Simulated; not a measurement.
# LuAl2Si2 (P-3m1): the equilibrium volume

Aim: the volume at which the pressure of LuAl2Si2 (P-3m1) vanishes.

Program: an electronic-structure code. Level of theory: DFT PBEsol, scalar-relativistic, plane waves, PAW. These are calculated values, not measurements.

1 further run of the same task is left out (set aside as unsound or not needed).

### Step 1. Starting point

Symmetry: P-3m1, No. 164, trigonal system. Conventional cell: a = 4.125 Å, b = 4.125 Å, c = 6.786 Å, α = 90.00°, β = 90.00°, γ = 120.00°. Around Al (site symmetry 3m) lie 4 Si at 2.46 to 2.49 Å. Around Lu (site symmetry -3m) lie 6 Si at 3.01 Å and 6 Al at 3.43 Å. Si (site symmetry 3m) is surrounded by 4 Al at 2.46 to 2.49 Å and 3 Lu at 3.01 Å.

Coordinates:

```cif
data_structure
_symmetry_space_group_name_H-M 'P-3m1'
_symmetry_Int_Tables_number 164
_cell_length_a 4.1254
_cell_length_b 4.1254
_cell_length_c 6.7864
_cell_angle_alpha 90.000
_cell_angle_beta 90.000
_cell_angle_gamma 120.000
_cell_volume 100.02
loop_
_atom_site_label
_atom_site_type_symbol
_atom_site_symmetry_multiplicity
_atom_site_Wyckoff_symbol
_atom_site_fract_x
_atom_site_fract_y
_atom_site_fract_z
_atom_site_occupancy
Al1 Al 2 d 0.33333 0.66667 0.63705 1
Lu1 Lu 1 a 0.00000 0.00000 0.00000 1
Si1 Si 2 d 0.33333 0.66667 0.27071 1
```

### Step 2. At the starting volume (PBEsol, 6×6×4 mesh)

input.yaml reads:

```yaml
crystal:
  lattice:
    - [4.125367833, -2.8e-09, 0.0]
    - [-2.0626839141, 3.5726733447, 0.0]
    - [0.0, 0.0, 6.7863655661]
  atoms:
    - { symbol: Al, position: [0.3333333333, 0.6666666667, 0.637053817] }
    - { symbol: Al, position: [0.6666666667, 0.3333333333, 0.362946183] }
    - { symbol: Lu, position: [0.0, 0.0, 0.0] }
    - { symbol: Si, position: [0.3333333333, 0.6666666667, 0.2707120454] }
    - { symbol: Si, position: [0.6666666667, 0.3333333333, 0.7292879546] }
basis:
  ecutwfc: 420
kpoints:
  mp_grid: { grid: [6, 6, 4] }
hamiltonian:
  xc: pbesol
scf:
  occupations: { method: gaussian, width: 0.1 }
output:
  forces: true
  stress: true
  eigenvalues: true
```

On the command line:

```bash
$ dft run input.yaml --threads 8 --pin off --max-ram 14336MiB --backend cpu --events-out ev --progress --plain --runs-dir out
```

Output:

```text
Warning: RAYON_NUM_THREADS=8 ignored (pool sized by the plan → 8); use --threads N
Engine: dft, x86_64-unknown-linux-gnu
Pseudopotentials: kind: paw
Pseudopotential: Al, paw, valence charge 3, recommended cutoff 420 eV (normal), Al.paw
Pseudopotential: Lu, paw, valence charge 25, recommended cutoff 420 eV (normal), Lu.paw
Pseudopotential: Si, paw, valence charge 4, recommended cutoff 420 eV (normal), Si.paw
Functional definition: PBEsol
  exchange = pbesol_x
  correlation = pbesol_c
Crystal: 5 atoms, lattice volume = 100.021 Å³
Basis set: ecut = 420 eV, 1967 PW (Γ), exchange–correlation on 60×60×96 points (8 copies of the dense FFT grid, shifted against one another)
Bands: 25, of which v1, the nominal top of the filled ones, is band 20 counted from 1 (19 counted from 0)
Symmetry: 12 space group operations
Space group: P-3m1 (ITA 164), of the structure as read, at distance tolerance 4.6e-5 Å
k-points: 24 of 144
Non-local potential: Al, projectors of the file, l = 0: 2, l = 1: 2, l = 2: 1
Non-local potential: Lu, projectors of the file, l = 0: 3, l = 1: 2, l = 2: 2, l = 3: 3
Non-local potential: Si, projectors of the file, l = 0: 2, l = 1: 2, l = 2: 2
PAW form: soft (Blöchl's): semilocal exchange-correlation on the pseudo side does not see the compensation charge
PAW frozen core: Al, regenerated for the run's functional, and the local potential with it (the file was generated under x = pbe(κ = 0.804, μ = 0.2195149727645171), c = pbe(β = 0.06672455060314922))
PAW frozen core: Lu, regenerated for the run's functional, and the local potential with it (the file was generated under x = pbe(κ = 0.804, μ = 0.2195149727645171), c = pbe(β = 0.06672455060314922))
PAW frozen core: Si, regenerated for the run's functional, and the local potential with it (the file was generated under x = pbe(κ = 0.804, μ = 0.2195149727645171), c = pbe(β = 0.06672455060314922))
PAW one-centre angular grid: Al, 110 points (default); XC on 64 Gauss nodes
PAW one-centre angular grid: Lu, 590 points (default); XC on 64 Gauss nodes
PAW one-centre angular grid: Si, 110 points (default); XC on 64 Gauss nodes
Initial density: superposition of atomic densities (neutral atoms: chi_scale 0, normalization atom), corrected by the library's trained network
Initial wavefunctions: pseudopotential atomic-orbital guess
Functional: x = pbesol(κ = 0.804, μ = 0.12345679012345678), c = pbesol(β = 0.046)
SCF iter   1: F=—  HF=-16904.974454 eV  |F-HF|=—  |Δ(HF+E_count)|=         —  Δρ=3.18e-3  dr2=3.13e-2  ethr=1.77e-3  ⟨swp⟩=7.7  Hψ=3451  notcnv=0
preconditioner: auto → Resta (q_TF=auto, 2.332 Å⁻¹)  ε∞=9.6  [insulator: Δε(μ)=0.100 eV  Ē_g=7.040 eV  σ=0.100 eV  W_gap=0.52  n_scr=22 (ndim 8)  ℏωp=20.7 eV  f_vac=0.000  D(μ)=1.66/eV (n_scr^D=2)  ε∞_Penn≈9.6]
SCF iter   2: F=—  HF=-16904.968760 eV  |F-HF|=—  |Δ(HF+E_count)|=   5.69e-3  Δρ=1.60e-3  dr2=5.00e-3  ethr=8.04e-5  ⟨swp⟩=2.6  Hψ=1285  notcnv=0  defer=2
SCF iter   3: F=—  HF=-16904.969041 eV  |F-HF|=—  |Δ(HF+E_count)|=   2.81e-4  Δρ=1.20e-3  dr2=1.20e-3  ethr=1.28e-5  ⟨swp⟩=3.0  Hψ=1215  notcnv=0  defer=4
SCF iter   4: F=—  HF=-16904.967448 eV  |F-HF|=—  |Δ(HF+E_count)|=   1.59e-3  Δρ=3.67e-4  dr2=2.16e-4  ethr=3.07e-6  ⟨swp⟩=3.0  Hψ=1237  notcnv=0  defer=3
SCF iter   5: F=—  HF=-16904.967416 eV  |F-HF|=—  |Δ(HF+E_count)|=   3.27e-5  Δρ=8.18e-5  dr2=1.24e-5  ethr=5.55e-7  ⟨swp⟩=2.8  Hψ=1242  notcnv=0  defer=3
SCF iter   6: F=—  HF=-16904.967432 eV  |F-HF|=—  |Δ(HF+E_count)|=   1.63e-5  Δρ=3.91e-5  dr2=2.46e-6  ethr=3.17e-8  ⟨swp⟩=2.4  Hψ=993  notcnv=0  defer=3
SCF iter   7: F=—  HF=-16904.967432 eV  |F-HF|=—  |Δ(HF+E_count)|=   3.22e-7  Δρ=9.63e-6  dr2=1.14e-7  ethr=6.30e-9  ⟨swp⟩=3.0  Hψ=1229  notcnv=0  defer=3
SCF iter   8: F=-16904.967432 eV  HF=-16904.967432 eV  |F-HF|=1.56e-9  |Δ(HF+E_count)|=   2.07e-9  Δρ=3.16e-6  dr2=9.17e-9  ethr=2.56e-10  ⟨swp⟩=11.8  Hψ=4001  notcnv=0
SCF 1 converged in 8 iterations: F = -16904.967432 eV  dr2 = 9.17e-9
SCF converged after 8 iterations
Free energy (F): -16904.967432 eV
Harris-Foulkes:  -16904.967432 eV  (|F-HF|=1.56e-9)
Internal energy: -16904.959238 eV  (E = F + TS)
E sigma→0 (E₀):  -16904.963335 eV
Entropy (-TS):   -0.008194 eV (-1.639 meV/atom)
Fermi energy:    9.552584 eV
--- Per-component energies (eV) ---
  E_band       = -69.498966
  E_kinetic    = 544.074681
  E_local      = -8916.152577  (includes V_loc(G=0)·N_el)
  E_nonlocal   = 654.849582
  E_hartree    = 3859.105322
  E_xc         = -404.614930
  E_vxc        = -409.410599  (∫ρ·V_xc dr)
  E_paw        = -9162.101971  (= ΣΔE_a)
  E_vpaw       = 338.921335  (= ΣTr[D̂ρ^β])
  E_aug_tail   = 0.000050  (compensation charges beyond the density's cutoff)
  E_ewald      = -3481.412961
  E_core_change = 1.293567  (= ΣΔE_core)
  E_smearing   = -0.008194  (= −TS)
  E_closure    = 0.000000  (closes the sum)
  Σ components = -16904.967432   (vs F -16904.967432, Δ=0.00e0)
--- Forces (eV/Å), atoms counted from 1 ---
  atom   1  Al    -0.00000000    -0.00000000     0.39494420
  atom   2  Al     0.00000000     0.00000000    -0.39494420
  atom   3  Lu     0.00000000     0.00000000     0.00000000
  atom   4  Si     0.00000000    -0.00000000    -1.14402379
  atom   5  Si    -0.00000000     0.00000000     1.14402379
  max |Σ_I F_I| component: 1.39e-17 eV/Å
--- Stress (GPa, compression-positive) ---
       -1.228692       0.000000      -0.000000
        0.000000      -1.228692      -0.000000
       -0.000000       0.000000      -4.818321
  P = ⅓ Tr σ = -2.4252 GPa (-24.252 kbar)
--- Band table (eV; the first three rows and the last of 24) ---
  k-point 0: bands = ["-47.4044", "-18.0745", "-18.0408", "-18.0408", "-1.9103", "0.5951", "3.2964", "3.7983", "3.8046", "3.8046", "3.8211", "3.8260", "3.8260", "3.8376", "7.2005", "7.2005", "8.8171", "9.1839", "9.1839", "9.8204", "10.3060", "10.3060", "10.3153", "10.9854", "10.9854"]
  k-point 1: bands = ["-47.4044", "-18.0745", "-18.0408", "-18.0408", "-1.7715", "0.1126", "3.7589", "3.8040", "3.8040", "3.8095", "3.8262", "3.8262", "3.8376", "4.1892", "7.3610", "7.3610", "7.8305", "8.6072", "8.6072", "9.3094", "10.2062", "10.2062", "10.9576", "11.4449", "11.4449"]
  k-point 2: bands = ["-47.4044", "-18.0746", "-18.0408", "-18.0408", "-1.5760", "-0.3335", "3.7769", "3.8034", "3.8034", "3.8112", "3.8264", "3.8264", "3.8376", "5.6439", "6.1540", "7.7228", "7.7228", "7.9931", "7.9931", "9.3022", "10.0222", "10.0222", "11.1512", "12.5584", "12.6020"]
  k-point 23: bands = ["-47.4029", "-18.0862", "-18.0862", "-18.0617", "0.7997", "0.7997", "3.4706", "3.4706", "3.8048", "3.8195", "3.8195", "3.8273", "3.8294", "3.8644", "3.8644", "4.5984", "5.3133", "7.1158", "7.1158", "10.0297", "10.0297", "11.7646", "12.2510", "13.3683", "13.3754"]
```

It took 2.7 s on 8 threads of Intel Xeon, shared host; peak memory 0.52 GiB.

This gives: volume 20.004 Å³/atom, pressure -2.43 GPa, a metal on this mesh.

### Step 3. Relaxing cell and atoms (PBEsol, 6×6×4 mesh)

Changes to input.yaml since step 2:

```diff
@@ -23 +23,6 @@
   eigenvalues: true
+relax:
+  adjacent_minimum: "off"
+  f_tol: 0.05
+  max_steps: 50
+  cell: { stress_tol: 0.5 }
```

On the command line:

```bash
$ dft run input.yaml --threads 8 --pin off --max-ram 14336MiB --backend cpu --events-out ev --progress --plain --runs-dir out
```

Output:

```text
Warning: RAYON_NUM_THREADS=8 ignored (pool sized by the plan → 8); use --threads N
[... 8 set-up lines as earlier in the session ...]
Crystal: 5 atoms, lattice volume = 100.021 Å³
Basis set: ecut = 420 eV, 1967 PW (Γ), exchange–correlation on 60×60×96 points (8 copies of the dense FFT grid, shifted against one another)
Bands: 25, of which v1, the nominal top of the filled ones, is band 20 counted from 1 (19 counted from 0)
[... 2 set-up lines as earlier in the session ...]
k-points: 24 of 144
[... 13 set-up lines as earlier in the session ...]
SCF iter   1: F=—  HF=-16904.974453 eV  |F-HF|=—  |Δ(HF+E_count)|=         —  Δρ=3.18e-3  dr2=3.13e-2  ethr=1.77e-3  ⟨swp⟩=7.7  Hψ=3451  notcnv=0
preconditioner: auto → Resta (q_TF=auto, 2.332 Å⁻¹)  ε∞=9.6  [insulator: Δε(μ)=0.100 eV  Ē_g=7.040 eV  σ=0.100 eV  W_gap=0.52  n_scr=22 (ndim 8)  ℏωp=20.7 eV  f_vac=0.000  D(μ)=1.66/eV (n_scr^D=2)  ε∞_Penn≈9.6]
SCF iter   2: F=—  HF=-16904.968760 eV  |F-HF|=—  |Δ(HF+E_count)|=   5.69e-3  Δρ=1.60e-3  dr2=5.00e-3  ethr=8.04e-5  ⟨swp⟩=2.6  Hψ=1285  notcnv=0  defer=2
SCF iter   3: F=—  HF=-16904.969041 eV  |F-HF|=—  |Δ(HF+E_count)|=   2.80e-4  Δρ=1.20e-3  dr2=1.20e-3  ethr=1.28e-5  ⟨swp⟩=3.0  Hψ=1215  notcnv=0  defer=4
SCF iter   4: F=—  HF=-16904.967448 eV  |F-HF|=—  |Δ(HF+E_count)|=   1.59e-3  Δρ=3.67e-4  dr2=2.16e-4  ethr=3.07e-6  ⟨swp⟩=3.0  Hψ=1237  notcnv=0  defer=3
SCF iter   5: F=—  HF=-16904.967418 eV  |F-HF|=—  |Δ(HF+E_count)|=   2.94e-5  Δρ=8.17e-5  dr2=1.24e-5  ethr=5.55e-7  ⟨swp⟩=2.8  Hψ=1243  notcnv=0  defer=3
SCF iter   6: F=—  HF=-16904.967432 eV  |F-HF|=—  |Δ(HF+E_count)|=   1.36e-5  Δρ=3.92e-5  dr2=2.46e-6  ethr=3.17e-8  ⟨swp⟩=2.5  Hψ=1013  notcnv=0  defer=3
SCF iter   7: F=—  HF=-16904.967432 eV  |F-HF|=—  |Δ(HF+E_count)|=   3.01e-7  Δρ=9.19e-6  dr2=1.10e-7  ethr=6.30e-9  ⟨swp⟩=3.0  Hψ=1218  notcnv=0  defer=3
SCF iter   8: F=-16904.967432 eV  HF=-16904.967432 eV  |F-HF|=2.33e-9  |Δ(HF+E_count)|=   4.06e-9  Δρ=3.13e-6  dr2=9.55e-9  ethr=2.56e-10  ⟨swp⟩=11.8  Hψ=4017  notcnv=0
SCF 1 converged in 8 iterations: F = -16904.967432 eV  dr2 = 9.55e-9
relax step   1: F+E_penalty+E_count = -16904.96743219 eV  Δ(F+E_penalty+E_count) = +0.000e0 eV  max|allowed force component| = 1.144e0 eV/Å  Δτ_max = 0.0000 Å  P = -2.425 GPa  Ω = 100.021 Å³  (8 SCF iters, dr2 threshold 1.00e-7 eV, accepted)
[... 15 lines left out ...]
relax step   2: F+E_penalty+E_count = -16905.24939049 eV  Δ(F+E_penalty+E_count) = -2.820e-1 eV  max|allowed force component| = 1.068e-1 eV/Å  Δτ_max = 0.1343 Å  P = +0.301 GPa  Ω = 94.610 Å³  energy of the carried Pulay correction = +1.289e-3 eV  (8 SCF iters, dr2 threshold 5.00e-7 eV, accepted)
[... 12 lines left out ...]
relax step   3: F+E_penalty+E_count = -16905.26454656 eV  Δ(F+E_penalty+E_count) = -1.516e-2 eV  max|allowed force component| = 3.507e-2 eV/Å  Δτ_max = 0.0365 Å  P = +0.374 GPa  Ω = 94.327 Å³  energy of the carried Pulay correction = +1.358e-3 eV  (7 SCF iters, dr2 threshold 5.00e-7 eV, accepted)
[... 10 lines left out ...]
relax step   4: F+E_penalty+E_count = -16905.26528753 eV  Δ(F+E_penalty+E_count) = -7.410e-4 eV  max|allowed force component| = 2.157e-2 eV/Å  Δτ_max = 0.0016 Å  P = +0.120 GPa  Ω = 94.571 Å³  energy of the carried Pulay correction = +1.298e-3 eV  (5 SCF iters, dr2 threshold 5.00e-7 eV, accepted)
[... 10 lines left out ...]
relax step   5: F+E_penalty+E_count = -16905.26456245 eV  Δ(F+E_penalty+E_count) = +7.251e-4 eV  max|allowed force component| = 2.176e-2 eV/Å  Δτ_max = 0.0000 Å  P = +0.106 GPa  Ω = 94.571 Å³  stress off target by 1.70e-1 GPa  SCF on the basis re-selected at this cell (its energy is not comparable with the rows above)  (5 SCF iters)
basis re-selected at this cell: Δ(F+E_penalty+E_count) = +7.251e-4 eV, ΔP = -0.014 GPa vs the last step (what re-selecting the basis moved, of the pressure what is left beyond the Pulay correction that the steps carried, after the strain that the cell walked since its last selection, with what the two solves' SCF thresholds leave and, on support functions, any second-order correction that the steps lacked; it is no measure of the basis error at this ecutwfc). The dense FFT grid was sized anew with the basis: this SCF ran on 30×30×45 points, the steps before it on 30×30×48, so part of this shift can come from that change (see relax.cell in the input reference). This SCF's stress stands 1.70e-1 GPa from its target on what of the cell is left free (relax.cell.stress_tol is 5.00e-1 GPa) and its largest allowed force component is 2.18e-2 eV/Å (relax.f_tol is 5.00e-2 eV/Å): within both
SCF converged after 5 iterations
Free energy (F): -16905.264562 eV
Harris-Foulkes:  -16905.264562 eV  (|F-HF|=1.35e-10)
Internal energy: -16905.254243 eV  (E = F + TS)
E sigma→0 (E₀):  -16905.259403 eV
Entropy (-TS):   -0.010320 eV (-2.064 meV/atom)
Fermi energy:    10.203681 eV
--- Per-component energies (eV) ---
  E_band       = -37.355187
  E_kinetic    = 549.021885
  E_local      = -8819.740563  (includes V_loc(G=0)·N_el)
  E_nonlocal   = 654.264644
  E_hartree    = 3826.746984
  E_xc         = -406.772539
  E_vxc        = -412.271347  (∫ρ·V_xc dr)
  E_paw        = -9162.361882  (= ΣΔE_a)
  E_vpaw       = 337.877822  (= ΣTr[D̂ρ^β])
  E_aug_tail   = 0.000039  (compensation charges beyond the density's cutoff)
  E_ewald      = -3547.706378
  E_core_change = 1.293567  (= ΣΔE_core)
  E_smearing   = -0.010320  (= −TS)
  E_closure    = 0.000000  (closes the sum)
  Σ components = -16905.264562   (vs F -16905.264562, Δ=0.00e0)
--- Forces (eV/Å), atoms counted from 1 ---
  atom   1  Al     0.00000000    -0.00000000    -0.02176062
  atom   2  Al    -0.00000000     0.00000000     0.02176062
  atom   3  Lu    -0.00000000     0.00000000     0.00000000
  atom   4  Si     0.00000000    -0.00000000    -0.00981428
  atom   5  Si    -0.00000000     0.00000000     0.00981428
  max |Σ_I F_I| component: 1.97e-17 eV/Å
--- Stress (GPa, compression-positive) ---
        0.169520      -0.000000      -0.000000
       -0.000000       0.169520      -0.000000
       -0.000000      -0.000000      -0.020383
  P = ⅓ Tr σ = 0.1062 GPa (1.062 kbar)
--- Band table (eV; the first three rows and the last of 24) ---
  k-point 0: bands = ["-46.3424", "-17.0635", "-17.0390", "-17.0390", "-1.3455", "1.4249", "3.8084", "4.7939", "4.8015", "4.8015", "4.8357", "4.8357", "4.8362", "4.8496", "7.4405", "7.4405", "9.6265", "9.7949", "9.7949", "10.6359", "10.6359", "10.8922", "10.9652", "11.7281", "11.7281"]
  k-point 1: bands = ["-46.3424", "-17.0637", "-17.0390", "-17.0390", "-1.1324", "0.7014", "4.6605", "4.7999", "4.7999", "4.8118", "4.8361", "4.8361", "4.8497", "5.0397", "7.6256", "7.6256", "9.0116", "9.1045", "9.1045", "9.9032", "10.4857", "10.4857", "11.3331", "12.1570", "12.1570"]
  k-point 2: bands = ["-46.3424", "-17.0638", "-17.0390", "-17.0390", "-0.7307", "-0.0343", "4.7554", "4.7984", "4.7984", "4.8181", "4.8366", "4.8366", "4.8497", "6.8675", "6.9452", "8.0184", "8.0184", "8.4181", "8.4181", "10.0178", "10.2782", "10.2782", "11.1993", "13.0743", "13.0743"]
  k-point 23: bands = ["-46.3408", "-17.0900", "-17.0900", "-17.0485", "1.4607", "1.4607", "3.8610", "3.8610", "4.7933", "4.8269", "4.8269", "4.8293", "4.8395", "4.8395", "4.8421", "5.3864", "5.7333", "8.0508", "8.0508", "10.8137", "10.8137", "12.1081", "13.3567", "13.7628", "13.7628"]
--- Relaxed structure (4 steps of the walk, 4 accepted, 1 SCFs on fresh bases) ---
  F+E_penalty+E_count = -16905.26456245 eV   max|allowed force component| = 2.176e-2 eV/Å   (the final SCF, on the basis selected at the relaxed cell)
  cell:  # Å, volume = 94.5706 Å³
    - [4.150850165215424, -2.802847535143706e-9, 6.174391965401602e-27]
    - [-2.0754250801803744, 3.5947416917808153, 6.174392019628805e-27]
    - [1.0157083574373193e-26, 1.759257147576419e-26, 6.337986540380073]
  atoms:
    - { symbol: Al, position: [0.33333333333333337, 0.6666666666666666, 0.6488903437111744] }
    - { symbol: Al, position: [0.6666666666666669, 0.3333333333333333, 0.3511096562888256] }
    - { symbol: Lu, position: [2.0795641219123293e-34, 2.789700178636185e-34, 1.0224757031317551e-19] }
    - { symbol: Si, position: [0.33333333333333337, 0.6666666666666666, 0.2491441971269656] }
    - { symbol: Si, position: [0.6666666666666669, 0.3333333333333333, 0.7508558028730343] }
```

It took 10 s on 8 threads of Intel Xeon, shared host; peak memory 0.57 GiB.

How the relaxation went:

| step | energy from step 1 (meV/atom) | largest force component (eV/Å) | pressure (GPa) | volume (Å³/atom) |
| --- | --- | --- | --- | --- |
| 1 | 0.0 | 1.144 | -2.43 | 20.004 |
| 2 | -56.4 | 0.107 | 0.30 | 18.922 |
| 3 | -59.4 | 0.035 | 0.37 | 18.865 |
| 4 | -59.6 | 0.022 | 0.12 | 18.914 |
| 5 | -59.4 | 0.022 | 0.11 | 18.914 |

Step 1 is the start. Step 5 repeats the geometry before it on a plane-wave basis chosen anew for the final cell, which shifts the energy by +0.1 meV/atom.

Read off: volume 18.914 Å³/atom, pressure 0.11 GPa, no gap.

(Continued in part 2 of 2.)
